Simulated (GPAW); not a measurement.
# Ti3AlC (Pm-3m) in GPAW: a series of runs

Aim: see how the results for Ti3AlC move with the level of theory and the settings. Levels: PBE, PBE+D3(BJ), PBE+D4. Tasks: relaxation of cell and atoms.

Program: GPAW 26.7.0. These are calculated values, not measurements. Logs are shortened: lines on timing, memory, paths and dates and some standing lists are left out, and cuts for length are marked. The log counts tension as positive stress, the text compression.

### Step 1. The structure

The structure is cubic, space group Pm-3m (No. 221). Conventional cell: a = 4.170 Å, b = 4.170 Å, c = 4.170 Å, α = 90.00°, β = 90.00°, γ = 90.00°. Around Ti (site symmetry 4/mmm) lie 2 C at 2.08 Å. Al (site symmetry m-3m) is surrounded by 12 Ti at 2.95 Å. C (site symmetry m-3m) has 6 Ti at 2.08 Å as nearest neighbours.

The cell comes from a database or a generator and needn't be the stable form of this composition.

### Step 2. Relaxation of cell and atoms, PBE

File run.py:

```python
from ase.filters import FrechetCellFilter
from ase.io import read, write
from ase.optimize import BFGS
from gpaw import GPAW, PW

atoms = read('POSCAR')

calc = GPAW(mode=PW(800),
            xc='PBE',
            kpts={'size': (5, 5, 5), 'gamma': True},
            occupations={'name': 'fermi-dirac', 'width': 0.05},
            nbands=41,
            convergence={'density': 1e-05, 'forces': 0.0001},
            maxiter=150,
            txt='gpaw.txt')
atoms.calc = calc
opt = BFGS(FrechetCellFilter(atoms), trajectory='relax.traj', logfile='-')
done = opt.run(fmax=0.02, steps=60)
calc.write('gs.gpw')
write('result.traj', atoms)
print('Converged:', done)
print('Cell:', atoms.cell.cellpar().round(4))
print('Volume:', round(atoms.get_volume(), 4))
print(atoms.get_scaled_positions().round(5))
```

File POSCAR:

```
Ti3AlC
1.0
    4.1699373300      0.0000000000      0.0000000000
    0.0000000000      4.1699373300      0.0000000000
    0.0000000000      0.0000000000      4.1699373300
Ti Al C
3 1 1
Direct
    0.0000000000      0.5000000000      0.5000000000
    0.5000000000      0.0000000000      0.5000000000
    0.5000000000      0.5000000000      0.0000000000
    0.0000000000      0.0000000000      0.0000000000
    0.5000000000      0.5000000000      0.5000000000
```

Potentials or basis: GPAW PAW data sets (gpaw-data 1.2.1), pw.

Run with:

```bash
OMP_NUM_THREADS=1 python run.py
```

gpaw.txt:

```text
__  _  _
 | _ |_)|_||  |
 |__||  | ||/\| - 26.7.0

Input parameters:
  mode=PW(ecut=800.0),
  convergence={'density': 1e-05, 'forces': 0.0001},
  kpts=MonkhorstPack(size=(5, 5, 5), gamma=True),
  maxiter=150,
  nbands=41,
  occupations=Occupations(name='fermi-dirac', width=0.05),
  xc=XC(name='PBE')

Diagonalizing LCAO Hamiltonian
Converting LCAO to pw mode
    .---------.
   /|         |
  / |         |
 *  |         |
 | Ti  C      |
 |  .---------.
 | /  Tii    /
 |/         /
 Al--------*

Atoms  # Å, Bohr magnetons
|   | symbol |        x |        y |        z |    initial magnetic moments |
|---|--------|----------|----------|----------|-----------------------------|
| 0 |     Ti | 0.000000 | 2.084969 | 2.084969 | ( 0.0000,  0.0000,  0.0000) |
| 1 |     Ti | 2.084969 | 0.000000 | 2.084969 | ( 0.0000,  0.0000,  0.0000) |
| 2 |     Ti | 2.084969 | 2.084969 | 0.000000 | ( 0.0000,  0.0000,  0.0000) |
| 3 |     Al | 0.000000 | 0.000000 | 0.000000 | ( 0.0000,  0.0000,  0.0000) |
| 4 |      C | 2.084969 | 2.084969 | 2.084969 | ( 0.0000,  0.0000,  0.0000) |

Unit cell  # Å
| periodic |        x |        y |        z |  lengths |    angles |
|----------|----------|----------|----------|----------|-----------|
|      yes | 4.169937 | 0.000000 | 0.000000 | 4.169937 | 90.000000 |
|      yes | 0.000000 | 4.169937 | 0.000000 | 4.169937 | 90.000000 |
|      yes | 0.000000 | 0.000000 | 4.169937 | 4.169937 | 90.000000 |

Number of symmetries: 48
Symmetry operations  # r_c * U_cc + t_c -> r_c
|    | kind |            matrix            |
|----|------|------------------------------|
|  0 |  E   |  1, 0, 0,  0, 1, 0,  0, 0, 1 |
|  1 |  σ   |  1, 0, 0,  0, 1, 0,  0, 0,-1 |
|  2 |  σ   |  1, 0, 0,  0, 0, 1,  0, 1, 0 |
|  3 |  C4  |  1, 0, 0,  0, 0, 1,  0,-1, 0 |
|  4 |  C4  |  1, 0, 0,  0, 0,-1,  0, 1, 0 |
|  5 |  σ   |  1, 0, 0,  0, 0,-1,  0,-1, 0 |
|  6 |  σ   |  1, 0, 0,  0,-1, 0,  0, 0, 1 |
|  7 |  C2  |  1, 0, 0,  0,-1, 0,  0, 0,-1 |
|  8 |  σ   |  0, 1, 0,  1, 0, 0,  0, 0, 1 |
|  9 |  C2  |  0, 1, 0,  1, 0, 0,  0, 0,-1 |
| 10 |  C3  |  0, 1, 0,  0, 0, 1,  1, 0, 0 |
| 11 |  S6  |  0, 1, 0,  0, 0, 1, -1, 0, 0 |
| 12 |  S6  |  0, 1, 0,  0, 0,-1,  1, 0, 0 |
| 13 |  C3  |  0, 1, 0,  0, 0,-1, -1, 0, 0 |
[... 251 lines left out ...]
Stress tensor  # eV/Ang^3
|         x |         y |         z |
|-----------|-----------|-----------|
| -0.008094 | -0.000000 |  0.000000 |
| -0.000000 | -0.008094 |  0.000000 |
|  0.000000 |  0.000000 | -0.008094 |

Forces  # eV/Ang
|        x |        y |        z |
|----------|----------|----------|
|  0.00000 |  0.00000 |  0.00000 |  # Ti   0
|  0.00000 |  0.00000 |  0.00000 |  # Ti   1
|  0.00000 |  0.00000 |  0.00000 |  # Ti   2
|  0.00000 |  0.00000 |  0.00000 |  # Al   3
| -0.00000 | -0.00000 | -0.00000 |  # C    4

Interpolating wave functions to new cell

         Ti   C
            Ti
              Ti
       Al

Atoms  # Å, Bohr magnetons
|   | symbol |        x |        y |        z |    initial magnetic moments |
|---|--------|----------|----------|----------|-----------------------------|
| 0 |     Ti | 0.000000 | 2.085668 | 2.085668 | ( 0.0000,  0.0000,  0.0000) |
| 1 |     Ti | 2.085668 | 0.000000 | 2.085668 | ( 0.0000,  0.0000,  0.0000) |
| 2 |     Ti | 2.085668 | 2.085668 | 0.000000 | ( 0.0000,  0.0000,  0.0000) |
| 3 |     Al | 0.000000 | 0.000000 | 0.000000 | ( 0.0000,  0.0000,  0.0000) |
| 4 |      C | 2.085668 | 2.085668 | 2.085668 | ( 0.0000,  0.0000,  0.0000) |

Unit cell  # Å
| periodic |        x |        y |        z |  lengths |    angles |
|----------|----------|----------|----------|----------|-----------|
|      yes | 4.171336 | 0.000000 | 0.000000 | 4.171336 | 90.000000 |
|      yes | 0.000000 | 4.171336 | 0.000000 | 4.171336 | 90.000000 |
|      yes | 0.000000 | 0.000000 | 4.171336 | 4.171336 | 90.000000 |

Number of symmetries: 48
Symmetry operations  # r_c * U_cc + t_c -> r_c
|    | kind |            matrix            |
|----|------|------------------------------|
|  0 |  E   |  1, 0, 0,  0, 1, 0,  0, 0, 1 |
|  1 |  σ   |  1, 0, 0,  0, 1, 0,  0, 0,-1 |
|  2 |  σ   |  1, 0, 0,  0, 0, 1,  0, 1, 0 |
|  3 |  C4  |  1, 0, 0,  0, 0, 1,  0,-1, 0 |
|  4 |  C4  |  1, 0, 0,  0, 0,-1,  0, 1, 0 |
|  5 |  σ   |  1, 0, 0,  0, 0,-1,  0,-1, 0 |
|  6 |  σ   |  1, 0, 0,  0,-1, 0,  0, 0, 1 |
|  7 |  C2  |  1, 0, 0,  0,-1, 0,  0, 0,-1 |
|  8 |  σ   |  0, 1, 0,  1, 0, 0,  0, 0, 1 |
|  9 |  C2  |  0, 1, 0,  1, 0, 0,  0, 0,-1 |
| 10 |  C3  |  0, 1, 0,  0, 0, 1,  1, 0, 0 |
| 11 |  S6  |  0, 1, 0,  0, 0, 1, -1, 0, 0 |
| 12 |  S6  |  0, 1, 0,  0, 0,-1,  1, 0, 0 |
| 13 |  C3  |  0, 1, 0,  0, 0,-1, -1, 0, 0 |
[... 248 lines left out ...]
Stress tensor  # eV/Ang^3
|         x |         y |         z |
|-----------|-----------|-----------|
| -0.007097 | -0.000000 |  0.000000 |
| -0.000000 | -0.007097 |  0.000000 |
|  0.000000 |  0.000000 | -0.007097 |

Forces  # eV/Ang
|        x |        y |       z |
|----------|----------|---------|
| -0.00000 |  0.00000 | 0.00000 |  # Ti   0
|  0.00000 |  0.00000 | 0.00000 |  # Ti   1
|  0.00000 |  0.00000 | 0.00000 |  # Ti   2
|  0.00000 |  0.00000 | 0.00000 |  # Al   3
| -0.00000 | -0.00000 | 0.00000 |  # C    4

Interpolating wave functions to new cell

         Ti   C
            Ti
              Ti
       Al

Atoms  # Å, Bohr magnetons
|   | symbol |         x |         y |         z |    initial magnetic moments |
|---|--------|-----------|-----------|-----------|-----------------------------|
| 0 |     Ti | -0.000000 |  2.090692 |  2.090692 | ( 0.0000,  0.0000,  0.0000) |
| 1 |     Ti |  2.090692 | -0.000000 |  2.090692 | ( 0.0000,  0.0000,  0.0000) |
| 2 |     Ti |  2.090692 |  2.090692 |  0.000000 | ( 0.0000,  0.0000,  0.0000) |
| 3 |     Al | -0.000000 | -0.000000 | -0.000000 | ( 0.0000,  0.0000,  0.0000) |
| 4 |      C |  2.090692 |  2.090692 |  2.090692 | ( 0.0000,  0.0000,  0.0000) |

Unit cell  # Å
| periodic |         x |         y |        z |  lengths |    angles |
|----------|-----------|-----------|----------|----------|-----------|
|      yes |  4.181384 | -0.000000 | 0.000000 | 4.181384 | 90.000000 |
|      yes | -0.000000 |  4.181384 | 0.000000 | 4.181384 | 90.000000 |
|      yes |  0.000000 | -0.000000 | 4.181384 | 4.181384 | 90.000000 |

Number of symmetries: 48
Symmetry operations  # r_c * U_cc + t_c -> r_c
|    | kind |            matrix            |
|----|------|------------------------------|
|  0 |  E   |  1, 0, 0,  0, 1, 0,  0, 0, 1 |
|  1 |  σ   |  1, 0, 0,  0, 1, 0,  0, 0,-1 |
|  2 |  σ   |  1, 0, 0,  0, 0, 1,  0, 1, 0 |
|  3 |  C4  |  1, 0, 0,  0, 0, 1,  0,-1, 0 |
|  4 |  C4  |  1, 0, 0,  0, 0,-1,  0, 1, 0 |
|  5 |  σ   |  1, 0, 0,  0, 0,-1,  0,-1, 0 |
|  6 |  σ   |  1, 0, 0,  0,-1, 0,  0, 0, 1 |
|  7 |  C2  |  1, 0, 0,  0,-1, 0,  0, 0,-1 |
|  8 |  σ   |  0, 1, 0,  1, 0, 0,  0, 0, 1 |
|  9 |  C2  |  0, 1, 0,  1, 0, 0,  0, 0,-1 |
| 10 |  C3  |  0, 1, 0,  0, 0, 1,  1, 0, 0 |
| 11 |  S6  |  0, 1, 0,  0, 0, 1, -1, 0, 0 |
| 12 |  S6  |  0, 1, 0,  0, 0,-1,  1, 0, 0 |
| 13 |  C3  |  0, 1, 0,  0, 0,-1, -1, 0, 0 |
[... 248 lines left out ...]
Stress tensor  # eV/Ang^3
|         x |         y |         z |
|-----------|-----------|-----------|
| -0.000057 | -0.000000 |  0.000000 |
| -0.000000 | -0.000057 |  0.000000 |
|  0.000000 |  0.000000 | -0.000057 |

Forces  # eV/Ang
|        x |        y |       z |
|----------|----------|---------|
|  0.00000 |  0.00000 | 0.00000 |  # Ti   0
|  0.00000 | -0.00000 | 0.00000 |  # Ti   1
|  0.00000 | -0.00000 | 0.00000 |  # Ti   2
| -0.00000 |  0.00000 | 0.00000 |  # Al   3
|  0.00000 |  0.00000 | 0.00000 |  # C    4

# Writing to gs.gpw (mode='')
```

It took 73 s on 1 thread of Arm Neoverse V2, shared host; peak memory 0.27 GiB.

What came out:

```
Free energy                            : -36.0775 eV
Relaxed volume                         : 14.62 Å³/atom
Relaxed cell                           : a = 4.181 Å, b = 4.181 Å, c = 4.181 Å, α = 90.00°, β = 90.00°, γ = 90.00°
Space group after relaxing (to 0.05 Å) : Pm-3m (No. 221)
Energy gained by relaxing              : 0.7 meV/atom
Ionic steps                            : 3
Pressure after relaxing                : 0.0 GPa
Band gap on the k mesh                 : none (metal or under the smearing width)
```

Step by step:
```tsv
step	energy change (eV)	largest force (eV/Å)	pressure (GPa)	volume (Å³)
1	0.0000	0.0000	1.30	72.51
2	-0.0007	0.0000	1.14	72.58
3	-0.0037	0.0000	0.01	73.11
```

Final structure:
```yaml
crystal:
  lattice:
    - [4.18138, 0.00000, 0.00000]
    - [0.00000, 4.18138, 0.00000]
    - [0.00000, 0.00000, 4.18138]
  atoms:
    - { symbol: Ti, position: [0.00000, 0.50000, 0.50000] }
    - { symbol: Ti, position: [0.50000, 0.00000, 0.50000] }
    - { symbol: Ti, position: [0.50000, 0.50000, 0.00000] }
    - { symbol: Al, position: [0.00000, 0.00000, 0.00000] }
    - { symbol: C, position: [0.50000, 0.50000, 0.50000] }
```

Caveat: the real-space grid changes only in steps as the cell moves.

(Continued in part 2 of 2.)
